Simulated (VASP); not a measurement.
# FeNi2S4 (Violarite) (Fd-3m) in VASP: electric field gradients with PBEsol+U

Aim: the electric field gradients of FeNi2S4 (Violarite) with PBEsol+U.

Everything below comes from runs of VASP 6.6.1. Logs are shortened: lines on timing, memory, paths and dates and some standing lists are left out, and cuts for length are marked.

## 1. Starting point

Symmetry: Fd-3m, No. 227, cubic system. The conventional cell has a = 9.465 Å, b = 9.465 Å, c = 9.465 Å, α = 90.00°, β = 90.00°, γ = 90.00°. Around Fe (site symmetry -43m) lie 4 S at 2.20 Å. Ni (site symmetry -3m) has 6 S at 2.28 Å as nearest neighbours. Around S (site symmetry 3m) lie 1 Fe at 2.20 Å and 3 Ni at 2.28 Å.

## 2. Electric field gradients, PBEsol+U, collinear spin, ferromagnetic start

INCAR

```
PREC     = Accurate       # precision mode
ENCUT    = 600            # plane-wave cutoff, eV
EDIFF    = 1E-7           # SCF threshold, eV
ISMEAR   = -1             # smearing method
SIGMA    = 0.05           # smearing width, eV
LREAL    = False          # projectors in reciprocal space
LASPH    = True           # aspherical terms in the spheres
NELM     = 150            # most SCF steps
ALGO     = Normal         # electronic algorithm
ISIF     = 2              # what is computed and relaxed
LWAVE    = False          # write WAVECAR
LCHARG   = False          # write CHGCAR
ISPIN    = 2              # spin polarisation
MAGMOM   = 4 4 2 2 2 2 0 0 0 0 0 0 0 0 # initial moments
LORBIT   = 11             # projections on sites
LMAXMIX  = 4              # l up to which the mixer works
LDAU     = True           # DFT+U
LDAUTYPE = 2            
LDAUL    = 2 2 -1         # shell
LDAUU    = 4 6.2 0        # U, eV
LDAUJ    = 0 0 0        
LDAUPRINT= 1            
GGA      = PS             # functional
LEFG     = True
```

KPOINTS

```
Automatic mesh
0
Gamma
  6 6 6
```

POSCAR

```
FeNi2S4
1.0
    0.0000000000      4.7325000000      4.7325000000
    4.7325000000      0.0000000000      4.7325000000
    4.7325000000      4.7325000000      0.0000000000
Fe Ni S
2 4 8
Direct
    0.7500000000      0.7500000000      0.7500000000
    0.5000000000      0.5000000000      0.5000000000
    0.1250000000      0.1250000000      0.1250000000
    0.6250000000      0.1250000000      0.1250000000
    0.1250000000      0.1250000000      0.6250000000
    0.1250000000      0.6250000000      0.1250000000
    0.8840000000      0.8840000000      0.8840000000
    0.9020000000      0.3660000000      0.3660000000
    0.8840000000      0.8840000000      0.3480000000
    0.3660000000      0.9020000000      0.3660000000
    0.3480000000      0.8840000000      0.8840000000
    0.3660000000      0.3660000000      0.3660000000
    0.8840000000      0.3480000000      0.8840000000
    0.3660000000      0.3660000000      0.9020000000
```

Potentials or basis: VASP PAW PBE potentials, release 64 (Fe_sv, Ni_pv, S).

Launch:

```sh
$ cat potpaw_PBE.64/Fe_sv/POTCAR potpaw_PBE.64/Ni_pv/POTCAR potpaw_PBE.64/S/POTCAR > POTCAR
$ mpirun -np 1 vasp_std > vasp.out
```

OUTCAR:

```text
PREC = Accurate
   ENCUT = 600
   EDIFF = 1E-7
   ISMEAR = -1
   LREAL = False
   LASPH = True
   NELM = 150
   ISIF = 2
   ISPIN = 2
   LORBIT = 11
   GGA = PS

 ion  position               nearest neighbor table
   1  0.750  0.750  0.750-   7 2.20   9 2.20  11 2.20  13 2.20
   2  0.500  0.500  0.500-   8 2.20  10 2.20  12 2.20  14 2.20
   3  0.125  0.125  0.125-   8 2.28   9 2.28  10 2.28  11 2.28  13 2.28  14 2.28
   4  0.625  0.125  0.125-   7 2.28   9 2.28  10 2.28  12 2.28  13 2.28  14 2.28
   5  0.125  0.125  0.625-   7 2.28   8 2.28  10 2.28  11 2.28  12 2.28  13 2.28
   6  0.125  0.625  0.125-   7 2.28   8 2.28   9 2.28  11 2.28  12 2.28  14 2.28
   7  0.884  0.884  0.884-   1 2.20   4 2.28   5 2.28   6 2.28
   8  0.902  0.366  0.366-   2 2.20   3 2.28   5 2.28   6 2.28
   9  0.884  0.884  0.348-   1 2.20   3 2.28   4 2.28   6 2.28
  10  0.366  0.902  0.366-   2 2.20   3 2.28   4 2.28   5 2.28
  11  0.348  0.884  0.884-   1 2.20   3 2.28   5 2.28   6 2.28
  12  0.366  0.366  0.366-   2 2.20   4 2.28   5 2.28   6 2.28
  13  0.884  0.348  0.884-   1 2.20   3 2.28   4 2.28   5 2.28
  14  0.366  0.366  0.902-   2 2.20   3 2.28   4 2.28   6 2.28

  LATTYP: Found a face centered cubic cell.
 ALAT       =     9.4650000000

  Lattice vectors:

 A1 = (   0.0000000000,   4.7325000000,   4.7325000000)
 A2 = (   4.7325000000,   0.0000000000,   4.7325000000)
 A3 = (   4.7325000000,   4.7325000000,   0.0000000000)

Analysis of symmetry for initial positions (statically):
=====================================================================
 Subroutine PRICEL returns:
 Original cell was already a primitive cell.

 Routine SETGRP: Setting up the symmetry group for a
 face centered cubic supercell.

 Subroutine GETGRP returns: Found 48 space group operations
 (whereof 24 operations were pure point group operations)
 out of a pool of 48 trial point group operations.

The static configuration has the point symmetry T_d .
 The point group associated with its full space group is O_h .

Analysis of symmetry for dynamics (positions and initial velocities):
=====================================================================
 Subroutine PRICEL returns:
 Original cell was already a primitive cell.

 Routine SETGRP: Setting up the symmetry group for a
 face centered cubic supercell.

 Subroutine GETGRP returns: Found 48 space group operations
 (whereof 24 operations were pure point group operations)
 out of a pool of 48 trial point group operations.

The dynamic configuration has the point symmetry T_d .
 The point group associated with its full space group is O_h .

Analysis of structural, dynamic, and magnetic symmetry:
[... 3223 lines left out ...]
   1      -0.000     0.000    -0.000    -0.011    -0.011    -0.011
   2      -0.000     0.000    -0.000    -0.011    -0.011    -0.011
   3      -0.000    -0.000    -0.000    -7.950    -7.950    -7.950
   4       0.003    -0.002    -0.002     7.934     7.934    -7.946
   5      -0.002    -0.002     0.003    -7.946     7.934     7.934
   6      -0.002     0.003    -0.002     7.934    -7.946     7.934
   7      -0.000    -0.000     0.000    -1.723    -1.723    -1.723
   8      -0.000     0.000     0.000     1.723     1.723    -1.723
   9       0.000     0.000    -0.000    -1.723     1.723     1.723
  10       0.000    -0.000     0.000     1.723    -1.723     1.723
  11      -0.000     0.000     0.000     1.723     1.723    -1.723
  12      -0.000    -0.000     0.000    -1.723    -1.723    -1.723
  13       0.000    -0.000     0.000     1.723    -1.723     1.723
  14       0.000     0.000    -0.000    -1.723     1.723     1.723
---------------------------------------------------------------------

 Electric field gradients after diagonalization (V/A^2)
 (convention: |V_zz| > |V_xx| > |V_yy|)
----------------------------------------------------------------------
 ion       V_xx      V_yy      V_zz     asymmetry (V_yy - V_xx)/ V_zz
----------------------------------------------------------------------
   1       0.011     0.011    -0.022       0.000
   2       0.011     0.011    -0.022       0.000
   3       7.950     7.950   -15.900       0.000
   4       7.945     7.931   -15.876       0.001
   5       7.945     7.931   -15.876       0.001
   6       7.945     7.931   -15.876       0.001
   7       1.723     1.723    -3.445       0.000
   8       1.723     1.723    -3.445       0.000
   9       1.723     1.723    -3.445       0.000
  10       1.723     1.723    -3.445       0.000
  11       1.723     1.723    -3.445       0.000
  12       1.723     1.723    -3.445       0.000
  13       1.723     1.723    -3.445       0.000
  14       1.723     1.723    -3.445       0.000
----------------------------------------------------------------------

           NMR quadrupolar parameters

 Cq : quadrupolar parameter    Cq=e*Q*V_zz/h
 eta: asymmetry parameters     (V_yy - V_xx)/ V_zz
 Q  : nuclear electric quadrupole moment in mb (millibarn)
----------------------------------------------------------------------
 ion       Cq(MHz)       eta       Q (mb)
----------------------------------------------------------------------
   1      -0.000       0.000       1.000
   2      -0.000       0.000       1.000
   3      -0.038       0.000       1.000
   4      -0.038       0.001       1.000
   5      -0.038       0.001       1.000
   6      -0.038       0.001       1.000
   7      -0.008       0.000       1.000
   8      -0.008       0.000       1.000
   9      -0.008       0.000       1.000
  10      -0.008       0.000       1.000
  11      -0.008       0.000       1.000
  12      -0.008       0.000       1.000
  13      -0.008       0.000       1.000
  14      -0.008       0.000       1.000
----------------------------------------------------------------------

 total charge

# of ion       s       p       d       tot
------------------------------------------
    1        2.181   6.045   5.437  13.664
    2        2.181   6.045   5.437  13.664
    3        0.290   6.284   8.022  14.595
    4        0.290   6.284   8.022  14.595
    5        0.290   6.284   8.022  14.595
    6        0.290   6.284   8.022  14.595
    7        1.337   2.393   0.000   3.730
    8        1.337   2.393   0.000   3.730
    9        1.337   2.393   0.000   3.730
   10        1.337   2.393   0.000   3.730
   11        1.337   2.393   0.000   3.730
   12        1.337   2.393   0.000   3.730
   13        1.337   2.393   0.000   3.730
   14        1.337   2.393   0.000   3.730
--------------------------------------------------
tot         16.215  56.370  42.963 115.548

 magnetization (x)

# of ion       s       p       d       tot
------------------------------------------
    1        0.021   0.028   3.266   3.314
    2        0.021   0.028   3.266   3.314
    3        0.009   0.019   1.274   1.302
    4        0.009   0.019   1.274   1.302
    5        0.009   0.019   1.274   1.302
    6        0.009   0.019   1.274   1.302
    7        0.022   0.012   0.000   0.035
    8        0.022   0.012   0.000   0.035
    9        0.022   0.012   0.000   0.035
   10        0.022   0.012   0.000   0.035
   11        0.022   0.012   0.000   0.035
   12        0.022   0.012   0.000   0.035
   13        0.022   0.012   0.000   0.035
   14        0.022   0.012   0.000   0.035
--------------------------------------------------
tot          0.252   0.233  11.626  12.112
```

It took 40 min on 1 thread of Intel Xeon Platinum 8488C (Sapphire Rapids), shared host; peak memory 0.86 GiB.

Results:

```yaml
Free_energy: -60.0532 eV
Pressure: 10.4 GPa
Largest_force: 0.017 eV/Å
Band_gap_on_the_k_mesh: none (metal or under the smearing width)
Net_moment: 13.15 μB per cell
Site_moments: Fe +3.31; Ni +1.30; S +0.04 μB
Valence_electrons_inside_the_program's_atomic_spheres: Fe 13.66; Ni 14.60; S 3.73
```

Forces on the atoms (eV/Å):
```
Fe   0.000  0.000  0.000
Fe   0.000  0.000  0.000
Ni   0.000  0.000  0.000
Ni   0.000  0.000  0.000
Ni   0.000  0.000  0.000
Ni   0.000  0.000  0.000
S    0.010  0.010  0.010
S   -0.010  0.010  0.010
S   -0.010 -0.010  0.010
S    0.010 -0.010  0.010
S    0.010 -0.010 -0.010
S   -0.010 -0.010 -0.010
S   -0.010  0.010 -0.010
S    0.010  0.010 -0.010
```

Electric field gradients, principal values (V/Å²):
| atom | Vxx | Vyy | Vzz |
| --- | --- | --- | --- |
| 1 Fe | 0.011 | 0.011 | -0.022 |
| 2 Fe | 0.011 | 0.011 | -0.022 |
| 3 Ni | 7.950 | 7.950 | -15.900 |
| 4 Ni | 7.931 | 7.945 | -15.876 |
| 5 Ni | 7.931 | 7.945 | -15.876 |
| 6 Ni | 7.931 | 7.945 | -15.876 |
| 7 S | 1.723 | 1.723 | -3.445 |
| 8 S | 1.723 | 1.723 | -3.445 |
| 9 S | 1.723 | 1.723 | -3.445 |
| 10 S | 1.723 | 1.723 | -3.445 |
| 11 S | 1.723 | 1.723 | -3.445 |
| 12 S | 1.723 | 1.723 | -3.445 |
| 13 S | 1.723 | 1.723 | -3.445 |
| 14 S | 1.723 | 1.723 | -3.445 |

Eigenvalues of the final occupation matrices:
```csv
site,spin,trace,eigenvalues
site 1 d,1,4.37,0.87 0.87 0.87 0.88 0.88
site 1 d,2,1.09,0.15 0.15 0.15 0.33 0.33
site 2 d,1,4.37,0.87 0.87 0.87 0.88 0.88
site 2 d,2,1.09,0.15 0.15 0.15 0.33 0.33
site 3 d,1,4.66,0.92 0.92 0.94 0.94 0.94
site 3 d,2,3.39,0.30 0.30 0.92 0.93 0.93
site 4 d,1,4.66,0.92 0.92 0.94 0.94 0.94
site 4 d,2,3.39,0.30 0.30 0.92 0.93 0.93
site 5 d,1,4.66,0.92 0.92 0.94 0.94 0.94
site 5 d,2,3.39,0.30 0.30 0.92 0.93 0.93
site 6 d,1,4.66,0.92 0.92 0.94 0.94 0.94
site 6 d,2,3.39,0.30 0.30 0.92 0.93 0.93
```

Caveat: the PAW data sets were made with another functional, which shifts forces and pressure a little; only a ferromagnetic start was run, and an antiferromagnetic order may lie lower in energy.
